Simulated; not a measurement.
Point defect: Co on a Ca site in CaF2

These are results of DFT PBE, scalar-relativistic, plane waves, PAW, not measurements. Run with 420 eV cutoff, 2×2×2 k-mesh, shifted by half a step, Gaussian smearing of 0.01 eV, collinear spin.

Host crystal, relaxed:

```
Ca F
1.0
     0.00000    2.75588    2.75588
     2.75588    0.00000    2.75588
     2.75588    2.75588    0.00000
Ca F
1 2
Direct
  0.00000 0.00000 0.00000
  0.75000 0.75000 0.75000
  0.25000 0.25000 0.25000
```

Supercell of 48 atoms, rows in host cell vectors: 1 -3 1; 1 1 1; -3 1 1. Atoms relax at the host's cell, keeping the symmetry that the supercell leaves at the site. The cell is small, so energies carry finite-size errors of tenths of an eV. The host's Kohn–Sham gap is 7.14 eV. Atoms are taken from and returned to the elements' standard states. Charged cells are corrected for image charges with the computed static dielectric tensor (mean 8.7) and aligned with the host's potential at far atoms (alignment terms reach 0.21 eV; the program doubts the alignment in some charges, where it is up to 0.21 eV). No band-filling term is added, and the Fermi level counts from the host's valence band top.

Defect: Co on a Ca site at (0.000, 0.000, 0.000) of the host cell.

Question: What is the formation energy of the neutral defect?

Answer: 7.25 eV.

Question: Does the neutral defect carry a moment, and how do its surroundings relax?

Answer: It changes the cell's moment by 3.00 μB. The nearest neighbours before are 8 F at 2.39 Å; after relaxation the atoms near the site are 8 F at 2.28 Å; the largest move is 0.10 Å.

Question: Charges +1, 0, -1 were computed. Which is stable where in the gap?

Answer: Among the charges computed the stable one is +1 at the valence band top, changing to 0 at 1.36 eV, changing to -1 at 5.81 eV. In charge +1, -1 the cell has partly filled bands: a level of the defect may be part filled, the carrier may sit in the host's bands, or levels may cross between the k points, so transitions that involve it are doubtful. Levels between neighbouring charges: (+1/0) 1.36 eV, (0/-1) 5.81 eV.

Timing: 7 of the runs behind this took 3.8 s to 2 min of wall time each (median 45 s), on 1 to 4 threads of Arm Neoverse V2 (where recorded). For example: PBE single point, 4.8 s on 4 threads; PBE relaxation (3 runs), 77 s to 2 min each on 4 threads. Launch command of the longest: `dft run input.yaml --threads 4 --pin off --max-ram 6144MiB --backend cpu --events-out ev --progress --plain --runs-dir out`. The times give a sense of scale, and aren't a controlled comparison. Some machines were shared, and the program was a development build.
